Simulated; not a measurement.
The system is In.

```xyz
1
Lattice="-1.8825 1.8825 1.8825 1.8825 -1.8825 1.8825 1.8825 1.8825 -1.8825" Properties=species:S:1:pos:R:3 pbc="T T T"
In    0.0000    0.0000    0.0000
```

This isn't the form of In at room conditions, which is tetragonal.

Base run:

* Program: an electronic-structure code
* Functional: r2SCAN
* Potentials or basis: all-electron LAPW, scalar-relativistic
* Cutoff: 178 eV (chosen from the basis error)
* Basis error allowed: 0.001 eV/atom
* k mesh: 10 × 10 × 10
* Occupations: fermi-dirac, width 0.05 eV
* Spin: no spin polarisation

Its results: pressure -0.2 GPa.

Task: The run is repeated on the same cell with these changes: functional from r2SCAN to PBEsol. What comes out?

Result: Pressure -1.3 GPa.

Of two timed runs behind this, the shorter took 2.5 s of wall time and the longer 6.6 s, on one thread of Arm Neoverse V1 or Arm Neoverse V2. The hosts were shared with other jobs. The program was a development build.
